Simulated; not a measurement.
CaZn$_{2}$P$_{2}$, a database entry at a rescaled volume

```yaml
crystal:
  lattice:
    - [2.00259, 3.46860, 0.00000]
    - [-2.00259, 3.46860, 0.00000]
    - [0.00000, 0.00000, 6.78046]
  atoms:
    - { symbol: Zn, position: [0.33330, 0.33340, 0.63180] }
    - { symbol: Zn, position: [0.66670, 0.66660, 0.36820] }
    - { symbol: P, position: [0.33330, 0.33340, 0.26060] }
    - { symbol: P, position: [0.66670, 0.66660, 0.73940] }
    - { symbol: Ca, position: [0.00000, 0.00000, 0.00000] }
```

The numbers come from plane-wave PAW DFT: PBE, no spin polarisation, 420 eV, 7×7×4 Γ-centred k points, fermi-dirac occupations (width 0.1 eV). Nothing was relaxed.

(1) Where is the largest force?

(2) Give the Bader charges.

(3) Is the cell too large or too small?

(4) Is there a gap, and of what kind?

(5) Is it stable against the elements?

Origin: a database entry at a rescaled volume.

## Answers

(1) The largest is on Zn1 (and as large on other atoms): 0.05 eV/Å, components (0.00, 0.00, 0.05). It makes 72° with the line to a nearest neighbour, P4 at 2.42 Å.

(2) Bader charges in e: Ca +1.39, Zn +0.57, P -1.26. In the mean Ca gives up most and P takes most.

(3) The pressure is 1.9 GPa (compression positive), so with the atoms held at these fractions the cell would first expand.

(4) The gap is 0.85 eV, indirect (the least direct gap found is 1.07 eV). A semilocal functional usually gives too small a gap.

(5) -0.72 eV an atom against the elements' usual phases (free molecules for gases, crystals otherwise, with no correction for O₂ or N₂), so it is bound against them; other compounds may still compete. Relaxing would lower it.

Cost: the run behind this (5 atoms in its input) took 41 s of wall time on one thread (processor not recorded). The program was a development build.
